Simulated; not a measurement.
Bi2TeSe2 (Skippenite):

```xyz
5
Lattice="2.0915 1.2075 9.7123 -2.0915 1.2075 9.7123 0.0000 -2.4151 9.7123" Properties=species:S:1:pos:R:3 pbc="T T T"
Bi    0.0000    0.0000   17.5387
Bi    0.0000    0.0000   11.5983
Te    0.0000    0.0000    0.0000
Se    0.0000    0.0000   22.9716
Se    0.0000    0.0000    6.1654
```

Base run:

```yaml
Program: an electronic-structure code
Functional: r2SCAN
Potentials_or_basis: all-electron LAPW, scalar-relativistic
Cutoff: 192 eV (chosen from the basis error)
Basis_error_allowed: 0.002 eV/atom
k_mesh: 7 × 7 × 7
Occupations: fermi-dirac, width 0.05 eV
Spin: no spin polarisation
```

Its results: band gap on the k mesh 0.76 eV, direct; pressure 3.8 GPa; largest force 2.042 eV/Å.

**Question.** The run is repeated on the same cell with these changes: functional from r2SCAN to PBEsol. What comes out?

**Answer.** Band gap on the k mesh 0.43 eV, direct; pressure 1.9 GPa; largest force 1.792 eV/Å.

r2SCAN gives the wider gap, since meta-GGAs in the generalised Kohn-Sham scheme recover part of the derivative discontinuity.

Caveats: spin-orbit coupling is left out, which as a rule narrows the gap of such compounds by several tenths of an eV; forces of over 1 eV/Å show positions far from the minimum, so gaps and moduli don't describe the material at rest.

Wall-clock times with 5 atoms in the input: r2SCAN band structure, 39 s; PBEsol band structure, 41 s. They ran on 4 threads of Intel Xeon at 2.7 GHz. Launch command: `dft run input.yaml --threads 4 --pin off --max-ram 12288MiB --backend cpu --events-out ev --progress --plain --runs-dir out`. Each time covers all that its run computed. The hosts were shared, and the program was a development build.
